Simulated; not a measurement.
## RbMgPO4 — electric field gradients

The cell is a Materials Project structure (computed, not necessarily an observed phase), atoms as given.

Space group Pna2_1 (No. 33); a = 8.7970, b = 9.2949, c = 5.3862 Å.

| site | Wyckoff | site symmetry | x | y | z |
| --- | --- | --- | --- | --- | --- |
| Rb | 4a | 1 | 0.4961 | 0.2153 | 0.2286 |
| Mg | 4a | 1 | 0.3179 | 0.5841 | 0.2474 |
| P | 4a | 1 | 0.7069 | 0.5803 | 0.2465 |
| O13 | 4a | 1 | 0.7689 | 0.5511 | 0.9842 |
| O15 | 4a | 1 | 0.5337 | 0.5834 | 0.2382 |
| O17 | 4a | 1 | 0.7651 | 0.7245 | 0.3453 |
| O19 | 4a | 1 | 0.2606 | 0.0400 | 0.4219 |

One atom of each set is listed.

All values are calculated (DFT, r2SCAN, plane waves and PAW, scalar-relativistic, 500 eV cutoff, Γ-centred 3×3×5 k-points, Fermi–Dirac smearing 0.02 eV), not measured.

C_Q = eQV_zz/h, which is 24.18 MHz for Q = 1 b and V_zz = 10²¹ V/m²; η = (V_xx − V_yy)/V_zz.

⁸⁵Rb: I = 5/2, Q = 276.0 mb; 25Mg: I = 5/2, Q = 199.4 mb; ¹⁷O: I = 5/2, Q = -25.58 mb. Nuclear quadrupole moments: year-2017 set (Pyykkö).

**Question.** What field gradients does the calculation give at each kind of site?

**Answer.** 

```
site  atoms                                                          first shell  V_xx, V_yy, V_zz (10²¹ V/m²)     η  C_Q (MHz)
  Rb      4    11 O at 2.83–3.60 Å; also 6 Mg at 3.59–4.11 Å, 3 O at 3.93–4.11 Å            -0.69, -3.45, 4.13  0.67       27.6
  Mg      4                                                   4 O at 1.90–1.95 Å            -0.11, -0.28, 0.39  0.44       1.90
   P      4                                                   4 O at 1.52–1.54 Å           -0.015, -0.23, 0.25  0.88          –
 O13      4       1 P at 1.54 Å, 1 Mg at 1.95 Å, angle 125°; also 1 Rb at 2.92 Å            -3.78, -4.54, 8.32  0.09      -5.15
 O15      4  1 P at 1.52 Å, 1 Mg at 1.90 Å, angle 177°; also 2 Rb at 3.25–3.33 Å            -4.22, -4.49, 8.71  0.03      -5.39
 O17      4  1 P at 1.53 Å, 1 Mg at 1.91 Å, angle 143°; also 2 Rb at 2.95–3.14 Å            -3.84, -4.76, 8.60  0.11      -5.32
 O19      4       1 P at 1.54 Å, 1 Mg at 1.93 Å, angle 127°; also 1 Rb at 2.83 Å            -3.88, -4.50, 8.38  0.07      -5.18
```

At O13, O15, O17 and O19 V_zz points along the shorter of its two bonds, to P (within 5°) in each case.

P has no stable isotope with a ground-state quadrupole moment in the table, so no C_Q is given.

The largest force is 0.3 eV/Å, so the atoms aren't at the calculated equilibrium and relaxing them would move these values. Without spin–orbit coupling (the program notes it for Rb) the gradients can shift by some per cent, and by up to a factor of two, as the program warns.

Run time: the run behind this (28 atoms in its input) took 2.2 min of wall time on one thread of AMD EPYC 9R14 (Zen 4). Launch command: `dft run input.yaml --threads 1 --pin off --max-ram 2560MiB --backend cpu --events-out ev --progress --plain --runs-dir out`. The host was shared, so the time is rough. The program was a development build.
